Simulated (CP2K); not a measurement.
Set up this calculation in CP2K 2026.2, as the native input.

| Quantity | Value |
| --- | --- |
| Task | relaxation of cell and atoms |
| Functional | PBEsol |
| Dispersion | D3(BJ) |
| Potentials or basis | POTENTIAL_UZH Bi GTH-PBE-q5, Cl GTH-PBE-q7, O GTH-PBE-q6; TZVP-MOLOPT-PBE-GTH basis |
| Density cutoff | 8163 eV |
| k mesh | 7 × 7 × 4 |
| Occupations | fermi-dirac, width 0.05 eV |
| Spin | no spin polarisation |
| SCF solver | diagonalisation with k points |
| Quickstep method | GPW |
| EPS_DEFAULT | 1.0E-10 |
| EPS_SCF | 1.0E-6 |
| MAX_SCF | 100 |
| SCF_GUESS | ATOMIC |
| Mesh centred on Gamma | yes |
| CHOLESKY | OFF |
| EPS_EIGVAL | 1.0E-7 |
| MIXING METHOD | BROYDEN_MIXING |
| MIXING ALPHA | 0.4 |
| NBUFFER | 8 |
| NGRIDS | 4 |
| EXTRAPOLATION | USE_PREV_P |
| Basis sets | Bi TZVP-MOLOPT-PBE-GTH-q5, Cl TZVP-MOLOPT-PBE-GTH-q7, O TZVP-MOLOPT-PBE-GTH-q6 |
| Potentials | Bi GTH-PBE-q5 of POTENTIAL_UZH, Cl GTH-PBE-q7 of POTENTIAL_UZH, O GTH-PBE-q6 of POTENTIAL_UZH |
| ADDED_MOS | [18] |
| Optimiser | BFGS |
| Most steps | 40 |
| KEEP_SPACE_GROUP | yes |
| Force threshold (eV/A) | 0.05 eV/Å |
| PRESSURE_TOLERANCE (bar) | 500 bar |
| Target pressure (GPa) | 0 GPa |
| REL_CUTOFF (Ry) | 60 Ry |
| MIXING BETA (1/bohr) | 1.5 1/bohr |
| CUTOFF of the grids | 600 Ry |
| Cutoff radius of the dispersion sum (A) | 20 |

The system is BiClO.

```xyz
6
Lattice="3.8855 0.0000 0.0000 0.0000 3.8855 0.0000 0.0000 0.0000 7.3489" Properties=species:S:1:pos:R:3 pbc="T T T"
Bi    0.0000    1.9428    4.9308
Bi    1.9428    0.0000    2.4181
Cl    1.9428    0.0000    6.2671
Cl    0.0000    1.9428    1.0818
O     1.9428    1.9428    3.6745
O     0.0000    0.0000    3.6745
```

The input as run:

biclo_vcrelax.inp

```
&GLOBAL
  PROJECT biclo_vcrelax
  RUN_TYPE CELL_OPT
  PRINT_LEVEL LOW
&END GLOBAL
&FORCE_EVAL
  METHOD QS
  STRESS_TENSOR ANALYTICAL
  &DFT
    BASIS_SET_FILE_NAME BASIS_MOLOPT_UZH
    POTENTIAL_FILE_NAME POTENTIAL_UZH
    &MGRID
      CUTOFF 600
      REL_CUTOFF 60
      NGRIDS 4
    &END MGRID
    &QS
      METHOD GPW
      EPS_DEFAULT 1.0E-10
      EXTRAPOLATION USE_PREV_P
    &END QS
    &KPOINTS
      SCHEME MONKHORST-PACK 7 7 4
      GAMMA_CENTERED T
    &END KPOINTS
    &SCF
      SCF_GUESS ATOMIC
      EPS_SCF 1.0E-6
      MAX_SCF 100
      ADDED_MOS 18
      CHOLESKY OFF
      EPS_EIGVAL 1.0E-7
      &DIAGONALIZATION ON
        ALGORITHM STANDARD
      &END DIAGONALIZATION
      &MIXING ON
        METHOD BROYDEN_MIXING
        ALPHA 0.4
        BETA 1.5
        NBUFFER 8
      &END MIXING
      &SMEAR ON
        METHOD FERMI_DIRAC
        ELECTRONIC_TEMPERATURE [K] 580.226
      &END SMEAR
    &END SCF
    &XC
      &XC_FUNCTIONAL
        &GGA_X_PBE_SOL
        &END GGA_X_PBE_SOL
        &GGA_C_PBE_SOL
        &END GGA_C_PBE_SOL
      &END XC_FUNCTIONAL
      &VDW_POTENTIAL
        POTENTIAL_TYPE PAIR_POTENTIAL
        &PAIR_POTENTIAL
          TYPE DFTD3(BJ)
          REFERENCE_FUNCTIONAL PBEsol
          PARAMETER_FILE_NAME dftd3.dat
          R_CUTOFF 20
        &END PAIR_POTENTIAL
      &END VDW_POTENTIAL
    &END XC
    &PRINT
      &KPOINTS ON
      &END KPOINTS
      &MULLIKEN ON
        &EACH
          CELL_OPT 0
        &END EACH
        ADD_LAST NUMERIC
      &END MULLIKEN
      &MO ON
        ENERGIES T
        OCCUPATION_NUMBERS T
        &EACH
          QS_SCF 0
          CELL_OPT 0
        &END EACH
        ADD_LAST NUMERIC
      &END MO
    &END PRINT
  &END DFT
  &SUBSYS
    &CELL
      ABC 3.8855100000 3.8855100000 7.3489000000
      ALPHA_BETA_GAMMA 90.0000000000 90.0000000000 90.0000000000
      PERIODIC XYZ
    &END CELL
    &COORD
      SCALED
      Bi  0.0000000000 0.5000000000 0.6709600000
      Bi  0.5000000000 0.0000000000 0.3290400000
      Cl  0.5000000000 0.0000000000 0.8528000000
      Cl  0.0000000000 0.5000000000 0.1472000000
      O   0.5000000000 0.5000000000 0.5000000000
      O   0.0000000000 0.0000000000 0.5000000000
    &END COORD
    &KIND Bi
      BASIS_SET TZVP-MOLOPT-PBE-GTH-q5
      POTENTIAL GTH-PBE-q5
    &END KIND
    &KIND Cl
      BASIS_SET TZVP-MOLOPT-PBE-GTH-q7
      POTENTIAL GTH-PBE-q7
    &END KIND
    &KIND O
      BASIS_SET TZVP-MOLOPT-PBE-GTH-q6
      POTENTIAL GTH-PBE-q6
    &END KIND
    &PRINT
      &ATOMIC_COORDINATES ON
      &END ATOMIC_COORDINATES
      &CELL ON
      &END CELL
      &SYMMETRY ON
      &END SYMMETRY
    &END PRINT
  &END SUBSYS
  &PRINT
    &FORCES ON
    &END FORCES
    &STRESS_TENSOR ON
    &END STRESS_TENSOR
  &END PRINT
&END FORCE_EVAL
&MOTION
  &CELL_OPT
    OPTIMIZER BFGS
    MAX_ITER 40
    MAX_FORCE [eV*angstrom^-1] 0.05
    RMS_FORCE [eV*angstrom^-1] 0.05
    MAX_DR 1.0E-2
    RMS_DR 1.0E-2
    EXTERNAL_PRESSURE [bar] 0.0
    PRESSURE_TOLERANCE [bar] 500
    KEEP_SPACE_GROUP T
  &END CELL_OPT
  &PRINT
    &TRAJECTORY ON
    &END TRAJECTORY
    &CELL ON
    &END CELL
    &FORCES ON
    &END FORCES
    &STRESS ON
    &END STRESS
    &RESTART OFF
    &END RESTART
    &RESTART_HISTORY OFF
    &END RESTART_HISTORY
  &END PRINT
&END MOTION
```

Potentials or basis: POTENTIAL_UZH Bi GTH-PBE-q5, Cl GTH-PBE-q7, O GTH-PBE-q6; TZVP-MOLOPT-PBE-GTH basis.

Command:

```bash
$ OMP_NUM_THREADS=1 cp2k.psmp -i biclo_vcrelax.inp -o biclo_vcrelax.out
```

Results of the run:

```
Relaxed volume                         : 18.29 Å³/atom
Relaxed cell                           : a = 3.913 Å, b = 3.913 Å, c = 7.164 Å, α = 90.00°, β = 90.00°, γ = 90.00°
Space group after relaxing (to 0.05 Å) : P4/nmm (No. 129)
Energy gained by relaxing              : 7.4 meV/atom
Ionic steps                            : 18
Pressure after relaxing                : 0.0 GPa
Largest force after relaxing           : 0.036 eV/Å
Band gap on the k mesh                 : 2.57 eV, indirect (least direct gap 2.73 eV)
Mulliken charges                       : Bi +1.71; Cl -0.46; O -1.25 e
```

Caveat: Mulliken charges move with the basis; the potentials were made for another functional, which shifts forces and pressure; spin-orbit coupling is left out, which as a rule narrows the gap of such compounds by several tenths of an eV; an odd mesh through Γ misses points on the zone boundary, where band edges often lie; the basis of atomic orbitals isn't converged, which shifts pressures, moduli and gaps.

Wall time 18 min on 1 thread of Arm Neoverse V1, with other jobs on the host, peak memory 0.62 GiB.
